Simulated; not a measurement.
ZrO2 (P2_1/c) from a database of computed structures, relaxed with r2SCAN in a plane-wave code. It is monoclinic, P2_1/c (No. 14); a = 5.154 Å, b = 5.226 Å, c = 5.331 Å, β = 99.4° in the conventional setting, 11.80 Å³ an atom. Around Zr lie 7 O at 2.05–2.27 Å; around O lie 3 Zr at 2.05–2.16 Å; around O lie 4 Zr at 2.15–2.27 Å.

The axes x, y and z are those of this cell:
```yaml
crystal:
  lattice:
    - [5.15391, 0.00000, 0.00128]
    - [0.00000, 5.22593, 0.00000]
    - [-0.87255, 0.00000, 5.25890]
  atoms:
    - { symbol: Zr, position: [0.72387, 0.95788, 0.79028] }
    - { symbol: Zr, position: [0.72387, 0.54212, 0.29028] }
    - { symbol: Zr, position: [0.27613, 0.45788, 0.70972] }
    - { symbol: Zr, position: [0.27613, 0.04212, 0.20972] }
    - { symbol: O, position: [0.06891, 0.16702, 0.84457] }
    - { symbol: O, position: [0.06891, 0.33298, 0.34457] }
    - { symbol: O, position: [0.55036, 0.25729, 0.02213] }
    - { symbol: O, position: [0.44964, 0.75729, 0.47787] }
    - { symbol: O, position: [0.55036, 0.24271, 0.52213] }
    - { symbol: O, position: [0.44964, 0.74271, 0.97787] }
    - { symbol: O, position: [0.93109, 0.66702, 0.65543] }
    - { symbol: O, position: [0.93109, 0.83298, 0.15543] }
```

Unstrained: With PBE the valence top lies at Γ and the conduction bottom at Y₂, 3.663 eV higher; the smallest vertical gap, at k = (-1/2, 0, 1/6), is 3.731 eV. The r2SCAN gap is indirect, 4.155 eV (Γ to Y₂), below the direct gap of 4.219 eV at k = (-1/2, 0, 1/6). With HSE06 the valence top lies at Γ and the conduction bottom at Y₂, 5.208 eV higher; the smallest vertical gap, at k = (-1/2, 0, 1/6), is 5.280 eV. Meshes: PBE 6×6×6, r2SCAN 6×6×6, HSE06 4×4×4. Strains are changes of length per length. After each strain the atoms were relaxed again with r2SCAN within the symmetry that the strain leaves, so tilts or polar shifts that break it weren't tested; points keep the names that they have in the unstrained zone. (Simulation; spin polarisation is off.)

Q: For epitaxial +2.0 % in the xy plane, how far does the free direction move, and what happens to the gap?

A: The normal strain at zero normal stress is -1.88 %, 0.94 of the in-plane strain with the sign turned. PBE: the gap goes from 3.663 to 3.600 eV (-0.063 eV); the edges go from Γ → Y₂ to Γ → (0.443, 0, 0.146). r2SCAN: the gap goes from 4.155 to 4.081 eV (-0.074 eV); the edges go from Γ → Y₂ to Γ → (0.443, 0, 0.146). HSE06: the gap goes from 5.208 to 5.140 eV (-0.068 eV); the edges go from Γ → Y₂ to Γ → (0.443, 0, 0.146).

Q: Estimate what epitaxial -2.0 % in the xy plane, free normal strain +2.14 % does to the gap.

A: PBE: the gap goes from 3.663 to 3.864 eV (+0.201 eV); the edges go from Γ → Y₂ to (0.354, 0, 0.120) → Y₂. r2SCAN: the gap goes from 4.155 to 4.362 eV (+0.207 eV); the edges go from Γ → Y₂ to (0.354, 0, 0.120) → Y₂. HSE06: the gap goes from 5.208 to 5.431 eV (+0.223 eV); the edges go from Γ → Y₂ to (0.354, 0, 0.120) → Y₂. The r2SCAN energy rises by 12.0 meV an atom.

Q: Apply epitaxial -1.0 % in the xy plane, free normal strain +1.06 %. How far does the gap move, against the unstrained cell?

A: PBE: the gap goes from 3.663 to 3.728 eV (+0.065 eV). r2SCAN: the gap goes from 4.155 to 4.223 eV (+0.068 eV). HSE06: the gap goes from 5.208 to 5.276 eV (+0.068 eV). The r2SCAN energy rises by 3.0 meV an atom.

Q: Estimate what epitaxial +1.0 % in the xy plane, free normal strain -0.98 % does to the gap.

A: PBE: the gap goes from 3.663 to 3.630 eV (-0.033 eV). r2SCAN: the gap goes from 4.155 to 4.119 eV (-0.036 eV). HSE06: the gap goes from 5.208 to 5.172 eV (-0.036 eV). The r2SCAN energy rises by 3.0 meV an atom.

Q: Estimate what epitaxial +3.0 % in the xy plane, free normal strain -2.69 % does to the gap.

A: PBE: the gap goes from 3.663 to 3.570 eV (-0.093 eV); the edges go from Γ → Y₂ to Γ → (0.432, 0, 0.177). r2SCAN: the gap goes from 4.155 to 4.047 eV (-0.108 eV); the edges go from Γ → Y₂ to Γ → (0.432, 0, 0.177). HSE06: the gap goes from 5.208 to 5.109 eV (-0.099 eV); the edges go from Γ → Y₂ to Γ → (0.432, 0, 0.177). The r2SCAN energy rises by 25.9 meV an atom.

Q: For epitaxial -3.0 % in the xy plane, how far does the free direction move, and what happens to the gap?

A: The normal strain at zero normal stress is +3.04 %, 1.01 of the in-plane strain with the sign turned. PBE: the gap goes from 3.663 to 3.982 eV (+0.319 eV). r2SCAN: the gap goes from 4.155 to 4.490 eV (+0.335 eV). HSE06: the gap goes from 5.208 to 5.577 eV (+0.369 eV).

Where an edge lies off the special points, it is a point of the mesh or the k point where a search put PBE's edge or least direct gap, reused for the other functionals, whose own edges may lie a little apart.

Coordinates of k points refer to the reciprocal vectors of the primitive cell of the runs.

The meshes of the hybrids are coarse, so their gaps aren't converged to the digits shown.

Wall times with 12 atoms in the input: PBE single point (7 runs), 8.2 to 27 s each; r2SCAN single point (7 runs), 6.3 to 24 s each; HSE06 single point (7 runs), 91 s to 2 min each. They ran on one NVIDIA H100 GPU, with 2 threads of AMD EPYC 7R13 (Zen 3). The times give a sense of scale, and aren't a controlled comparison. The hosts were shared with other jobs. The program was a development build.
